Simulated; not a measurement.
# HgSe (Fm-3m): further runs

The runs below take HgSe through band structure, single point, equation of state, with PBE, LDA, PBEsol.

All numbers are computed with an electronic-structure code; they aren't measurements. Logs are shortened: lines on timing, memory, paths and dates and some standing lists are left out, and cuts for length are marked.

**1. The crystal as given**

Symmetry: Fm-3m, No. 225, cubic system. Conventional cell: a = 5.809 Å, b = 5.809 Å, c = 5.809 Å, α = 90.00°, β = 90.00°, γ = 90.00°. Hg (site symmetry m-3m) is surrounded by 6 Se at 2.90 Å. Around Se (site symmetry m-3m) lie 6 Hg at 2.90 Å.

Measurements of this composition are mostly on another form, of space group No. 216.

**2. Band structure, PBE**

Contents of input.yaml:

```yaml
crystal:
  lattice:
    - [0.0, 2.904612, 2.904612]
    - [2.904612, 0.0, 2.904612]
    - [2.904612, 2.904612, 0.0]
  atoms:
    - { symbol: Hg, position: [0.0, 0.0, 0.0] }
    - { symbol: Se, position: [0.5, 0.5, 0.5] }
kpoints:
  mp_grid: { grid: [8, 8, 8] }
  band_path:
    path:
      - [0.0, 0.0, 0.0]
      - [0.5, 0.0, 0.5]
      - [0.5, 0.25, 0.75]
      - [0.375, 0.375, 0.75]
      - [0.0, 0.0, 0.0]
      - [0.5, 0.5, 0.5]
      - [0.625, 0.25, 0.625]
      - [0.5, 0.25, 0.75]
    npoints: 12
scf:
  occupations: { method: fermi_dirac, width: 0.05 }
hamiltonian:
  xc: pbe
  pseudopotentials: { kind: all_electron, lapw: { basis_error: 0.001 } }
output:
  forces: true
  stress: true
  eigenvalues: true
```

Potentials or basis: all-electron LAPW, scalar-relativistic.

Launch:

```console
dft run input.yaml --threads 1 --pin off --max-ram 3072MiB --backend cpu --events-out ev --progress --plain --runs-dir out
```

The log of the run:

```text
Warning: RAYON_NUM_THREADS=1 ignored (pool sized by the plan → 1); use --threads N
LAPW: plane waves up to 7.528 Å⁻¹, error target 1.0e-3 eV per atom; small_component_spin mean_spin; Se in spheres of 1.372 Å, 24 of its electrons in bands, Dirac shells []; Hg in spheres of 1.532 Å, 34 of its electrons in bands, Dirac shells [] (how accurate: hamiltonian.pseudopotentials.lapw.basis_error, Limitations)
Engine: dft, x86_64-unknown-linux-gnu
Pseudopotentials: kind: all_electron
Pseudopotential: Hg, LAPW, valence charge 34, lapw/all_electron/scalar/gaussian/Hg, Koelling and Harmon's equation, gaussian nucleus
Pseudopotential: Se, LAPW, valence charge 24, lapw/all_electron/scalar/gaussian/Se, Koelling and Harmon's equation, gaussian nucleus
Functional definition: PBE
  parameter kappa = 0.804
  parameter beta = 0.06672455060314922
  exchange = pbe_x(kappa = kappa, mu = beta*pi^2/3)
  correlation = pbe_c(beta = beta)
Crystal: 2 atoms, lattice volume = 49.011 Å³
Basis set: ecut = 215.89743496147636 eV, 339 PW (Γ), exchange–correlation at level 2
Bands: 35, of which v1, the nominal top of the filled ones, is band 29 counted from 1 (28 counted from 0)
Symmetry: 48 space group operations
Space group: Fm-3m (ITA 225), of the structure as read, at distance tolerance 3.7e-5 Å
k-points: 29 of 512
Non-local potential: Hg, projectors of the file, none
Non-local potential: Se, projectors of the file, none
Initial density: superposition of atomic densities (chi_scale 0.1, normalization cell, long waves kept (reshape's long-wave potential 0.00 eV rms))
Initial wavefunctions: plane waves of lowest kinetic energy (no species holds an atomic orbital)
Functional: x = pbe(κ = 0.804, μ = 0.2195149727645171), c = pbe(β = 0.06672455060314922)
iter 1 solved again at ethr=1.11e-3 eV; its pass at ethr=1.00e-1 eV (dr2=6.46e-1 eV) is discarded
SCF iter   1: F=—  HF=-599955.958576 eV  |F-HF|=—  |Δ(HF+E_count)|=         —  Δρ=2.49e-2  dr2=6.47e-1  ethr=1.11e-3  ⟨swp⟩=2.2  Hψ=6221  notcnv=0
preconditioner: auto → LDOS  [metal: Δε(μ)=0.068 eV  Ē_g=12.539 eV  σ=0.050 eV  W_gap=0.32  n_scr=14 (ndim 8)  ℏωp=22.5 eV  f_vac=0.129  D(μ)=1.20/eV (n_scr^D=8)  β→1.0]
iter 2 solved again at ethr=4.12e-5 eV; its pass at ethr=1.11e-3 eV (dr2=2.39e-2 eV) is discarded
SCF iter   2: F=—  HF=-599955.669361 eV  |F-HF|=—  |Δ(HF+E_count)|=   2.89e-1  Δρ=5.17e-3  dr2=2.38e-2  ethr=4.12e-5  ⟨swp⟩=2.0  Hψ=5177  notcnv=0
SCF iter   3: F=—  HF=-599955.648960 eV  |F-HF|=—  |Δ(HF+E_count)|=   2.04e-2  Δρ=2.05e-3  dr2=4.27e-3  ethr=4.11e-5  ⟨swp⟩=2.4  Hψ=3091  notcnv=0
SCF iter   4: F=—  HF=-599955.644854 eV  |F-HF|=—  |Δ(HF+E_count)|=   4.11e-3  Δρ=2.97e-4  dr2=2.16e-5  ethr=7.36e-6  ⟨swp⟩=2.0  Hψ=2937  notcnv=0
SCF iter   5: F=—  HF=-599955.643918 eV  |F-HF|=—  |Δ(HF+E_count)|=   9.36e-4  Δρ=1.20e-4  dr2=3.12e-6  ethr=3.72e-8  ⟨swp⟩=3.0  Hψ=3205  notcnv=0
SCF iter   6: F=—  HF=-599955.643912 eV  |F-HF|=—  |Δ(HF+E_count)|=   5.99e-6  Δρ=4.18e-5  dr2=3.65e-7  ethr=5.38e-9  ⟨swp⟩=3.0  Hψ=3158  notcnv=0
SCF iter   7: F=-599955.643913 eV  HF=-599955.643913 eV  |F-HF|=3.46e-8  |Δ(HF+E_count)|=   9.07e-7  Δρ=4.87e-6  dr2=5.31e-9  ethr=6.29e-10  ⟨swp⟩=3.0  Hψ=3134  notcnv=0
SCF 1 converged in 7 iterations: F = -599955.643913 eV  dr2 = 5.31e-9
NSCF: frozen V_eff on 85 k-points
SCF converged after 7 iterations
Free energy (F): -599955.643913 eV
Harris-Foulkes:  -599955.643913 eV  (|F-HF|=3.46e-8)
Internal energy: -599955.632809 eV  (E = F + TS)
E sigma→0 (E₀):  -599955.638361 eV
Entropy (-TS):   -0.011104 eV (-5.552 meV/atom)
Fermi energy:    12.591309 eV
--- Per-component energies (eV) ---
  E_band       = -3044.130419
  E_kinetic    = 678420.599535
  E_xc         = -12530.831022
  E_electrostatic = -1265845.401322  (all electrons and nuclei)
  E_smearing   = -0.011104  (= −TS)
  E_closure    = 0.000000  (closes the sum)
  E_atoms      = -599951.844418  (free atoms, spherical and without spin; not in F)
  Σ components = -599955.643913   (vs F -599955.643913, Δ=0.00e0)
  Basis errors (estimates in eV, not in F): energy 3.4e-4 per atom: plane waves 3.3e-4 (1.8e-4 summed), levels above the bands 2.9e-85, relativity 5.7e-8, radial functions 1.2e-5, core shells 4.4e-7; eigenvalues (radial functions only) 1.1e-5; not estimated: angular momenta, meshes, grids; target (lapw.basis_error) 1.0e-3; muffin-tin radii Se 1.372 Å, Hg 1.532 Å
--- Forces (eV/Å), atoms counted from 1 ---
  atom   1  Hg     0.00000000    -0.00000000     0.00000000
  atom   2  Se     0.00000000     0.00000000     0.00000000
  max |Σ_I F_I| component: 1.36e-30 eV/Å
--- Stress (GPa, compression-positive) ---
       -0.414531      -0.000000       0.000000
       -0.000000      -0.414531      -0.000000
        0.000000      -0.000000      -0.414531
  P = ⅓ Tr σ = -0.4145 GPa (-4.145 kbar)
--- Band table (eV; the first three rows and the last of 29) ---
  k-point 0: bands = ["-195.1461", "-134.6123", "-134.6123", "-134.6123", "-101.7552", "-79.7088", "-79.7072", "-79.7072", "-79.7072", "-79.7060", "-79.7060", "-79.7060", "-50.2138", "-50.2138", "-50.2138", "-34.8203", "-34.8203", "-34.8196", "-34.8196", "-34.8196", "-0.7223", "6.2143", "6.2143", "6.2337", "6.2337", "6.2337", "11.1261", "11.5521", "11.5521", "11.5521", "21.7133", "21.7133", "21.7133", "22.1371", "22.1371"]
  k-point 1: bands = ["-195.1461", "-134.6123", "-134.6123", "-134.6123", "-101.7552", "-79.7088", "-79.7072", "-79.7072", "-79.7072", "-79.7060", "-79.7060", "-79.7060", "-50.2139", "-50.2138", "-50.2138", "-34.8203", "-34.8203", "-34.8196", "-34.8196", "-34.8196", "-0.6095", "6.1426", "6.1426", "6.2065", "6.2657", "6.2657", "9.7098", "11.7058", "11.7058", "13.0147", "19.8807", "20.7467", "20.7467", "21.9607", "22.3129"]
  k-point 2: bands = ["-195.1461", "-134.6123", "-134.6123", "-134.6123", "-101.7552", "-79.7088", "-79.7072", "-79.7072", "-79.7072", "-79.7060", "-79.7060", "-79.7060", "-50.2142", "-50.2139", "-50.2139", "-34.8203", "-34.8203", "-34.8196", "-34.8196", "-34.8196", "-0.3105", "5.9763", "5.9763", "6.0775", "6.3493", "6.3493", "8.4054", "12.0879", "12.0879", "14.4306", "18.1286", "19.2432", "19.2432", "21.9670", "23.0176"]
  k-point 28: bands = ["-195.1461", "-134.6123", "-134.6123", "-134.6123", "-101.7552", "-79.7088", "-79.7072", "-79.7072", "-79.7072", "-79.7060", "-79.7060", "-79.7060", "-50.2144", "-50.2144", "-50.2142", "-34.8204", "-34.8202", "-34.8195", "-34.8195", "-34.8194", "0.1994", "5.9260", "6.2031", "6.2031", "6.5585", "6.8424", "8.7565", "9.3860", "9.3860", "14.5051", "18.1857", "19.8362", "19.8362", "24.3498", "24.3498"]
```

It took 29 s on 1 thread of AMD EPYC 7R43 (Zen 3), shared host; peak memory 0.33 GiB.

What came out:

* Free energy: -599955.6439 eV
* Pressure: -0.4 GPa
* Band gap along the path: none (metal or under the smearing width)

Levels at the corners of the path, in eV from the Fermi level:
| point | band 26 | band 27 | band 28 | band 29 | band 30 | band 31 | band 32 | band 33 |
| --- | --- | --- | --- | --- | --- | --- | --- | --- |
| Γ | -6.36 | -1.47 | -1.04 | -1.04 | -1.04 | 9.12 | 9.12 | 9.12 |
| X | -5.60 | -4.22 | -2.34 | -2.34 | -2.16 | 6.11 | 9.09 | 9.87 |
| W | -5.75 | -3.83 | -3.21 | -3.21 | 1.91 | 5.59 | 7.24 | 7.24 |
| K | -5.88 | -4.22 | -3.59 | -1.47 | 0.43 | 6.09 | 7.92 | 8.04 |
| Γ | -6.36 | -1.47 | -1.04 | -1.04 | -1.04 | 9.12 | 9.12 | 9.12 |
| L | -6.12 | -5.11 | 0.10 | 0.10 | 2.79 | 4.25 | 5.09 | 5.09 |
| U | -5.88 | -4.22 | -3.59 | -1.47 | 0.43 | 6.09 | 7.92 | 8.04 |
| W | -5.75 | -3.83 | -3.21 | -3.21 | 1.91 | 5.59 | 7.24 | 7.24 |

Caveat: spin-orbit coupling is left out, which moves the levels of the heavy elements.

**3. Band structure, LDA**

input.yaml, as its differences from that of step 2:

```diff
@@ -24,3 +24,3 @@
 hamiltonian:
-  xc: pbe
+  xc: lda
   pseudopotentials: { kind: all_electron, lapw: { basis_error: 0.001 } }
```

Potentials or basis: all-electron LAPW, scalar-relativistic.

Launch:

```console
dft run input.yaml --threads 1 --pin off --max-ram 3072MiB --backend cpu --events-out ev --progress --plain --runs-dir out
```

Run time: 20 s. Hardware: 1 thread of AMD EPYC 7R43 (Zen 3), shared host; peak memory 0.35 GiB.

It converged, with:

* Free energy: -599579.1182 eV
* Pressure: -6.3 GPa
* Band gap along the path: none (metal or under the smearing width)

Levels at the corners of the path, in eV from the Fermi level:
```csv
point,band 26,band 27,band 28,band 29,band 30,band 31,band 32,band 33
Γ,-6.33,-1.66,-1.04,-1.04,-1.04,9.11,9.11,9.11
X,-5.59,-4.26,-2.36,-2.36,-2.31,6.05,8.93,9.71
W,-5.73,-3.92,-3.23,-3.23,1.86,5.46,7.15,7.15
K,-5.86,-4.29,-3.61,-1.47,0.34,6.00,7.81,7.91
Γ,-6.33,-1.66,-1.04,-1.04,-1.04,9.11,9.11,9.11
L,-6.09,-5.13,0.12,0.12,2.64,4.15,4.99,4.99
U,-5.86,-4.29,-3.61,-1.47,0.34,6.00,7.81,7.91
W,-5.73,-3.92,-3.23,-3.23,1.86,5.46,7.15,7.15
```

Caveat: spin-orbit coupling is left out, which moves the levels of the heavy elements.

**4. Band structure, PBEsol**

input.yaml, as its differences from that of step 3:

```diff
@@ -24,3 +24,3 @@
 hamiltonian:
-  xc: lda
+  xc: pbesol
   pseudopotentials: { kind: all_electron, lapw: { basis_error: 0.001 } }
```

Launch:

```console
dft run input.yaml --threads 1 --pin off --max-ram 3072MiB --backend cpu --events-out ev --progress --plain --runs-dir out
```

It took 21 s on 1 thread of AMD EPYC 7R43 (Zen 3), shared host; peak memory 0.35 GiB.

Results (log left out):

- Free energy: -599765.4268 eV
- Pressure: -4.3 GPa
- Band gap along the path: none (metal or under the smearing width)

Levels at the corners of the path, in eV from the Fermi level:
```
point  band 25  band 26  band 27  band 28  band 29  band 30  band 31  band 32  band 33  band 34
    Γ    -6.34    -6.34    -1.55    -1.04    -1.04    -1.04     9.05     9.05     9.05     9.47
    X    -6.01    -5.58    -4.27    -2.37    -2.37    -2.23     5.99     8.99     9.79     9.79
    W    -6.01    -5.73    -3.88    -3.24    -3.24     1.90     5.51     7.14     7.14    11.68
    K    -6.05    -5.86    -4.26    -3.63    -1.48     0.39     6.00     7.86     7.94     9.35
    Γ    -6.34    -6.34    -1.55    -1.04    -1.04    -1.04     9.05     9.05     9.05     9.47
    L    -6.09    -6.09    -5.12     0.11     0.11     2.66     4.23     5.01     5.01    11.14
    U    -6.05    -5.86    -4.26    -3.63    -1.48     0.39     6.00     7.86     7.94     9.35
    W    -6.01    -5.73    -3.88    -3.24    -3.24     1.90     5.51     7.14     7.14    11.68
```

Caveat: spin-orbit coupling is left out, which moves the levels of the heavy elements.

**5. Single point, LDA, 23.04 Å³/atom (volume scaled by 0.94)**

Contents of input.yaml:

```yaml
crystal:
  lattice:
    - [0.0, 2.8453175664, 2.8453175664]
    - [2.8453175664, 0.0, 2.8453175664]
    - [2.8453175664, 2.8453175664, 0.0]
  atoms:
    - { symbol: Hg, position: [0.0, 0.0, 0.0] }
    - { symbol: Se, position: [0.5, 0.5, 0.5] }
kpoints:
  mp_grid: { grid: [8, 8, 8] }
scf:
  occupations: { method: fermi_dirac, width: 0.05 }
hamiltonian:
  xc: lda
  pseudopotentials: { kind: all_electron, lapw: { basis_error: 0.001 } }
output:
  forces: true
  stress: true
  eigenvalues: true
```

Launch:

```console
dft run input.yaml --threads 1 --pin off --max-ram 3072MiB --backend cpu --events-out ev --progress --plain --runs-dir out
```

Wall time 8.8 s (1 thread of AMD EPYC 7R43 (Zen 3), shared host); peak memory 0.34 GiB.

The run converged. Its results:

- Free energy: -599579.2058 eV
- Pressure: -3.0 GPa
- Band gap on the k mesh: none (metal or under the smearing width)

**6. Single point, LDA, 23.53 Å³/atom (volume scaled by 0.96)**

input.yaml, as its differences from that of step 5:

```diff
@@ -2,5 +2,5 @@
   lattice:
-    - [0.0, 2.8453175664, 2.8453175664]
-    - [2.8453175664, 0.0, 2.8453175664]
-    - [2.8453175664, 2.8453175664, 0.0]
+    - [0.0, 2.8653556743, 2.8653556743]
+    - [2.8653556743, 0.0, 2.8653556743]
+    - [2.8653556743, 2.8653556743, 0.0]
   atoms:
```

Potentials or basis: all-electron LAPW, scalar-relativistic.

Launch:

```console
dft run input.yaml --threads 1 --pin off --max-ram 3072MiB --backend cpu --events-out ev --progress --plain --runs-dir out
```

Wall time 14 s (1 thread of AMD EPYC 7R43 (Zen 3), shared host); peak memory 0.35 GiB.

Results (log left out):

- Free energy: -599579.1836 eV
- Pressure: -4.3 GPa
- Band gap on the k mesh: none (metal or under the smearing width)

**7. Single point, LDA, 24.02 Å³/atom (volume scaled by 0.98)**

input.yaml, as its differences from that of step 6:

```diff
@@ -2,5 +2,5 @@
   lattice:
-    - [0.0, 2.8653556743, 2.8653556743]
-    - [2.8653556743, 0.0, 2.8653556743]
-    - [2.8653556743, 2.8653556743, 0.0]
+    - [0.0, 2.8851173723, 2.8851173723]
+    - [2.8851173723, 0.0, 2.8851173723]
+    - [2.8851173723, 2.8851173723, 0.0]
   atoms:
```

Launch:

```console
dft run input.yaml --threads 1 --pin off --max-ram 3072MiB --backend cpu --events-out ev --progress --plain --runs-dir out
```

Run time: 8.3 s. Hardware: 1 thread of AMD EPYC 7R43 (Zen 3), shared host; peak memory 0.35 GiB.

The run converged. Its results:

```
Free energy            : -599579.1541 eV
Pressure               : -5.4 GPa
Band gap on the k mesh : none (metal or under the smearing width)
```

**8. Single point, LDA, 24.51 Å³/atom**

input.yaml, as its differences from that of step 7:

```diff
@@ -2,5 +2,5 @@
   lattice:
-    - [0.0, 2.8851173723, 2.8851173723]
-    - [2.8851173723, 0.0, 2.8851173723]
-    - [2.8851173723, 2.8851173723, 0.0]
+    - [0.0, 2.904612, 2.904612]
+    - [2.904612, 0.0, 2.904612]
+    - [2.904612, 2.904612, 0.0]
   atoms:
```

Launch:

```console
dft run input.yaml --threads 1 --pin off --max-ram 3072MiB --backend cpu --events-out ev --progress --plain --runs-dir out
```

It took 10 s on 1 thread of AMD EPYC 7R43 (Zen 3), shared host; peak memory 0.35 GiB.

Results (log left out):

- Free energy: -599579.1182 eV
- Pressure: -6.3 GPa
- Band gap on the k mesh: none (metal or under the smearing width)

**9. Single point, LDA, 25.00 Å³/atom (volume scaled by 1.02)**

input.yaml, as its differences from that of step 8:

```diff
@@ -2,5 +2,5 @@
   lattice:
-    - [0.0, 2.904612, 2.904612]
-    - [2.904612, 0.0, 2.904612]
-    - [2.904612, 2.904612, 0.0]
+    - [0.0, 2.9238484017, 2.9238484017]
+    - [2.9238484017, 0.0, 2.9238484017]
+    - [2.9238484017, 2.9238484017, 0.0]
   atoms:
```

Potentials or basis: all-electron LAPW, scalar-relativistic.

Launch:

```console
dft run input.yaml --threads 1 --pin off --max-ram 3072MiB --backend cpu --events-out ev --progress --plain --runs-dir out
```

Wall time 14 s (1 thread of AMD EPYC 7R43 (Zen 3), shared host); peak memory 0.36 GiB.

The run converged. Its results:

| Item | Value |
| --- | --- |
| Free energy | -599579.0769 eV |
| Pressure | -7.2 GPa |
| Band gap on the k mesh | none (metal or under the smearing width) |

**10. Single point, LDA, 25.49 Å³/atom (volume scaled by 1.04)**

input.yaml, as its differences from that of step 9:

```diff
@@ -2,5 +2,5 @@
   lattice:
-    - [0.0, 2.9238484017, 2.9238484017]
-    - [2.9238484017, 0.0, 2.9238484017]
-    - [2.9238484017, 2.9238484017, 0.0]
+    - [0.0, 2.9428349622, 2.9428349622]
+    - [2.9428349622, 0.0, 2.9428349622]
+    - [2.9428349622, 2.9428349622, 0.0]
   atoms:
```

Launch:

```console
dft run input.yaml --threads 1 --pin off --max-ram 3072MiB --backend cpu --events-out ev --progress --plain --runs-dir out
```

It took 9.6 s on 1 thread of AMD EPYC 7R43 (Zen 3), shared host; peak memory 0.34 GiB.

The run converged. Its results:

| Item | Value |
| --- | --- |
| Free energy | -599579.0309 eV |
| Pressure | -7.9 GPa |
| Band gap on the k mesh | none (metal or under the smearing width) |

**11. Single point, LDA, 25.98 Å³/atom (volume scaled by 1.06)**

input.yaml, as its differences from that of step 10:

```diff
@@ -2,5 +2,5 @@
   lattice:
-    - [0.0, 2.9428349622, 2.9428349622]
-    - [2.9428349622, 0.0, 2.9428349622]
-    - [2.9428349622, 2.9428349622, 0.0]
+    - [0.0, 2.9615796394, 2.9615796394]
+    - [2.9615796394, 0.0, 2.9615796394]
+    - [2.9615796394, 2.9615796394, 0.0]
   atoms:
```

Launch:

```console
dft run input.yaml --threads 1 --pin off --max-ram 3072MiB --backend cpu --events-out ev --progress --plain --runs-dir out
```

It took 11 s on 1 thread of AMD EPYC 7R43 (Zen 3), shared host; peak memory 0.34 GiB.

The run converged. Its results:

- Free energy: -599578.9808 eV
- Pressure: -8.5 GPa
- Band gap on the k mesh: none (metal or under the smearing width)

**12. Equation of state, LDA**

Potentials or basis: all-electron LAPW, scalar-relativistic.

No new run: the results of the series are fitted here.

What came out:

| Property | Result |
| --- | --- |
| Equilibrium volume | 22.10 Å³/atom (rough: see the caveat) |
| Bulk modulus | 80 GPa (rough) |

Energy against volume, from the lowest point:
```tsv
volume (Å³/atom)	energy (meV/atom)
23.035	0.00
23.525	11.11
24.015	25.86
24.506	43.76
24.996	64.41
25.486	87.43
25.976	112.48
```

Caveat: the minimum lies near or beyond the end of the volumes run. The run has no spin-orbit coupling, so splittings on Hg are missing.

**13. Overview**

```tsv
task	level	cutoff (eV)	pressure (GPa)
band structure	PBE	216	-0.4
band structure	LDA	216	-6.3
band structure	PBEsol	216	-4.3
equation of state	LDA	-	-
```

Alike in all rows: potentials or basis all-electron LAPW, scalar-relativistic; no spin polarisation; cell as given; k mesh 8 × 8 × 8; smearing fermi-dirac 0.05 eV; basis error allowed 0.001 eV/atom.

The pressure there spans -6.3 GPa (LDA) to -0.4 GPa (PBE); a positive pressure means that this level wants a larger cell, a negative one a smaller.

Caveats: spin-orbit coupling is left out, which moves the levels of the heavy elements (some runs); the minimum lies near or beyond the end of the volumes run (some runs).

Compare energies only between runs with the same functional and basis.
